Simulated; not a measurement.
**Li$_{2}$O: a sublattice moved along a line**

Method: DFT r2SCAN, scalar-relativistic, plane waves, PAW. The runs took a 500 eV cutoff, a Γ-centred 8×8×8 mesh and Gaussian smearing (0.05 eV). No spin polarisation. Energies are free energies at this smearing, counted from the undisturbed cell; pressure is positive in compression.

The undisturbed cell (as given, not relaxed at this level; it stands at -2.5 GPa):

```
Li O
1.0
     0.00000    2.30950    2.30950
     2.30950    0.00000    2.30950
     2.30950    2.30950    0.00000
Li O
2 1
Direct
  0.25000 0.25000 0.25000
  0.75000 0.75000 0.75000
  0.00000 0.00000 0.00000
```

Every O atom is moved by x along the Cartesian unit vector (0.000, 0.000, 1.000); the cell and all other atoms stay fixed.

```tsv
x (Å)	ΔE (meV/cell)	force along x on the moved atoms (eV/Å)	pressure (GPa)	gap on the mesh (eV)
-0.3000	227.0	1.48	2.1	5.47
-0.1500	57.7	0.77	-1.3	5.64
0.0000	0.0	0.00	-2.5	5.70
0.0375	3.6	-0.19	-2.4	5.70
0.0750	14.5	-0.39	-2.2	5.69
0.1125	32.5	-0.58	-1.8	5.67
0.1875	89.9	-0.95	-0.6	5.61
0.2250	129.0	-1.13	0.2	5.57
0.2625	174.7	-1.31	1.1	5.52
```

By symmetry 0.3000 repeats -0.3000, -0.2250 repeats 0.2250, 0.1500 repeats -0.1500, -0.0750 repeats 0.0750 in energy, with the opposite slope along the path.

Timing: 9 of the runs behind this (r2SCAN single point; inputs of 3 atoms) needed 1.5 to 3.1 s of wall time each (median 3.1 s), on one thread of Arm Neoverse V1. Launch command: `dft run input.yaml --threads 1 --pin off --max-ram 2560MiB --backend cpu --events-out ev --progress --plain --runs-dir out`. The hosts were shared, and the program was a development build.
